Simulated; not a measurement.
Carriers in ZrSe$_{2}$ (P-3m1)

```
CELL_PARAMETERS angstrom
3.80962 0.00000 0.00000
-1.90481 3.29923 0.00000
0.00000 0.00000 6.41680
ATOMIC_POSITIONS crystal
Zr 0.00000 0.00000 0.00000
Se 0.33333 0.66667 0.24341
Se 0.66667 0.33333 0.75659
```

Computed, not measured; unless marked otherwise by r²SCAN, all-electron LAPW, scalar-relativistic. k mesh 8×8×4, fixed occupations, basis error target 1 meV/atom. The cell was relaxed by PAW under this functional, which moved its volume by +4 % from the database entry's.

Extrema are searched on a 10×10×6 mesh and refined by Newton steps; masses come from band slopes 0.005 Å⁻¹ away, 1/m* = (1/ħ²) d²E/dk², negative for holes (the finite step makes the lightest masses up to about 3 % heavy). k is in units of the reciprocal vectors.

Task: Where are the band edges, and is the gap direct?

Result: The valence maximum lies at Gamma (0.000, 0.000, 0.000) and the conduction minimum at L (0.000, -0.500, -0.500), so the generalised Kohn-Sham gap of 0.761 eV is indirect; the least direct gap on the mesh is 1.430 eV. A further conduction extremum at A (0.000, 0.000, -0.500) lies 0.651 eV from the edge (1 equivalent point).

Task: What are the electron masses at the edge?

Result: The principal masses are 0.249, 0.852, 2.68 mₑ. One valley has a density-of-states mass (m₁m₂m₃)^(1/3) = 0.828; 3 valleys give N^(2/3) times that, 1.72; the direction-averaged conductivity mass 3/Σ(1/mᵢ) is 0.539 mₑ.

Task: Several bands lie at or near the hole edge, or its surface isn't an ellipsoid. What are the masses by direction?

Result: 

```csv
direction,branch from the edge,its level at the point (eV from the edge),m*/mₑ
x,1,0.000,-0.325
x,2,0.000,-0.14
x,3,-0.122,1.62
y,1,0.000,-0.325
y,2,0.000,-0.14
y,3,-0.122,1.62
z,1,0.000,-3.23
z,2,0.000,-3.23
z,3,-0.122,-0.196
x+y,1,0.000,-0.325
x+y,2,0.000,-0.14
x+y,3,-0.122,1.62
x+z,1,0.000,-0.605
x+z,2,0.000,-0.266
x+z,3,-0.122,-0.446
y+z,1,0.000,-0.713
y+z,2,0.000,-0.249
y+z,3,-0.122,-0.446
x+y+z,1,0.000,-0.428
x+y+z,2,0.000,-0.214
x+y+z,3,-0.122,-0.776
```

Task: Along the Cartesian direction y the conduction slope is 0.03047 eV·Å one step out. What is it four steps out, and what does that say?

Result: 0.1215 eV·Å, 3.987 times the first; a parabola would give 4, so the band is nearly parabolic here.

Task: What gap does PAW give in the same cell?

Result: 0.761 eV, 0 meV from the LAPW value.

Task: Cells strained by ±0.5 % (all lengths, zz alone, equal engineering shears γ in yz, zx, xy; ions relaxed) give deformation potentials. How do the edge levels move, in eV per unit strain against the centre of the top valence set?

Result: 

```
point                k        side  bands  level (eV)  d/dlnV  d/dε_zz   d/dγ  split/ε_zz  split/γ
Gamma   0.00 0.00 0.00     valence      2       0.000    0.00     0.00  0.00*        0.00     5.01
Gamma   0.00 0.00 0.00  conduction      2       1.430    1.01     0.13  0.00*        0.00     6.52
    L  0.50 -0.50 0.50  conduction      1       0.761    4.51     0.35   1.58           –        –
    L   0.00 0.50 0.50  conduction      1       0.761    4.51     0.35   0.36           –        –
    L  0.50 0.00 -0.50  conduction      1       0.761    4.51     0.35  -1.95           –        –
    A   0.00 0.00 0.50     valence      2      -0.112    0.68     1.40   0.00        0.00     7.21
    A   0.00 0.00 0.50  conduction      2       1.412    1.09     0.35   0.00        0.00     6.56
    M  -0.50 0.00 0.00     valence      1      -1.255    1.18     2.01   4.63           –        –
    M  -0.50 0.00 0.00  conduction      1       0.938    3.67    -0.04  -0.28           –        –
    M  -0.50 0.50 0.00     valence      1      -1.255    1.18     2.01  -4.57           –        –
    M  -0.50 0.50 0.00  conduction      1       0.938    3.67    -0.04   0.19           –        –
    M  0.00 -0.50 0.00     valence      1      -1.255    1.18     2.01  -0.08           –        –
    M  0.00 -0.50 0.00  conduction      1       0.938    3.67    -0.04   0.09           –        –
```

Sets with another level within 0.15 eV are left out, since it mixes in under strain; the reference set stays in any case. Entries marked * vanish by symmetry to first order; what they show is the residue of the finite step. These cells use a basis error target of 0.5 meV/atom.

Keep in mind: no spin-orbit coupling on heavy atoms; semilocal gaps are low, and what follows the gap (onsets, screening, light masses) shifts with it; no dispersion correction, so the spacing and stiffness between layers or molecules are poor; without spin-orbit coupling, bands that meet at the valence top are not the light and heavy holes of experiment; the k mesh misses the point K, so gaps read on it can be too wide; the frozen-core PAW files of the compared runs were fitted under PBE, their cores solved anew for this functional.

Timing: 10 timed runs behind this (inputs of 3 atoms) needed 8.6 s to 3.6 min of wall time each (median 76 s), on 2 threads of Arm Neoverse V1. Of these: r2SCAN band structure, 2.1 min. Launch command: `dft run input.yaml --threads 2 --pin off --max-ram 6144MiB --backend cpu --events-out ev --progress --plain --runs-dir out`. The hosts were shared, and the program was a development build.
